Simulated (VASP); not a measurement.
A run of VASP 6.6.1 is set up as follows.

The input run.py:

```python
from ase.calculators.vasp import Vasp
from ase.io import read

atoms = read('POSCAR')
calc = Vasp(
    directory='calc',
    xc='pbesol',
    pp='PBE',
    setups='recommended',
    prec='Accurate',
    encut=600,
    ediff=1e-06,
    ismear=1,
    sigma=0.1,
    lreal=False,
    lasph=True,
    nelm=60,
    algo='Normal',
    isif=3,
    lwave=False,
    lcharg=False,
    ibrion=2,
    nsw=60,
    ediffg=-0.01,
    kpts=[10, 10, 5],
    gamma=True,
)
atoms.calc = calc

print('energy (eV):', atoms.get_potential_energy())
print('free energy (eV):', atoms.get_potential_energy(force_consistent=True))
print('forces (eV/A):')
print(atoms.get_forces())
print('stress (eV/A^3, Voigt):', atoms.get_stress())
print('Fermi level (eV):', calc.get_fermi_level())
print('cell (A, degrees):', atoms.cell.cellpar())
print('volume (A^3):', atoms.get_volume())
print('scaled positions:')
print(atoms.get_scaled_positions())
```

File POSCAR:

```
KPt
1.0
    3.0264300000      0.0098810000     -0.0170550000
   -1.5046580000      2.5898380000     -0.0710160000
   -0.0303810000     -0.1636160000      5.3138650000
Pt K
1 1
Direct
    0.6666666667      0.3333333333      0.0000000000
    0.0000000000      0.0000000000      0.5000000000
```

Potentials or basis: VASP PAW PBE potentials, release 64 (Pt, K_sv).

Run with:

```bash
$ python run.py
```

Q: What does it give for the relaxed cell?

A: a = 2.924 Å, b = 2.921 Å, c = 5.305 Å, α = 90.05°, β = 89.99°, γ = 120.04°.

Q: Estimate the relaxed volume.

A: 19.61 Å³/atom.

Stress tensor (GPa, compression positive):
```
-0.07 -0.01  0.00
-0.01 -0.05  0.00
 0.00  0.00  0.02
```

Caveat: the PAW data sets were made with another functional, which shifts forces and pressure a little. Spin-orbit coupling is left out, which matters for the levels of Pt.

Run time: the PBEsol cell relaxation behind this (2 atoms in its input) took 11 min (wall time) on one MPI rank of Intel Xeon Platinum 8259CL (Skylake/Cascade Lake). The host was shared with other jobs, which can slow a run.
